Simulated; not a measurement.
Input and command of a calculation (plane waves; scalar-relativistic PAW potentials unless the input names others):

```yaml
crystal:
  lattice:
    - [2.9821452959, 0.0, 0.0]
    - [-1.4910726479, 2.582613584, 0.0]
    - [0.0, 0.0, 2.904967967]
  atoms:
    - { symbol: Nb, position: [0.0, 0.0, 0.5] }
    - { symbol: "N", position: [0.6666666667, 0.3333333333, 0.0] }
basis:
  ecutwfc: 500
kpoints:
  mp_grid: { grid: [18, 18, 14] }
hamiltonian:
  xc: r2scan
scf:
  max_iter: 50
output:
  forces: true
  eigenvalues: true
  stress: true
relax:
  adjacent_minimum: "off"
  f_tol: 0.01
  max_steps: 30
  cell: { stress_tol: 0.1, fix: [volume] }
```

```bash
dft run input.yaml --threads 1 --pin off --max-ram 2560MiB --backend cpu --events-out ev --progress --plain --runs-dir out
```

**Question.** What is wrong with this input?

**Answer.** The program refuses it, because of no occupation method (scf.occupations: {"method": "gaussian", "width": 0.1} → not typed). With the sound run's settings it is accepted.

Abridged log:
```
Error: YAML parse error: `scf.occupations.method` is required: fixed only where the cell keeps a band gap throughout the run, explicit beside scf.occupations.values (under evaluate: without them), else a smearing such as fermi_dirac (scf.occupations.width is optional; its entry in the input reference gives the default)
```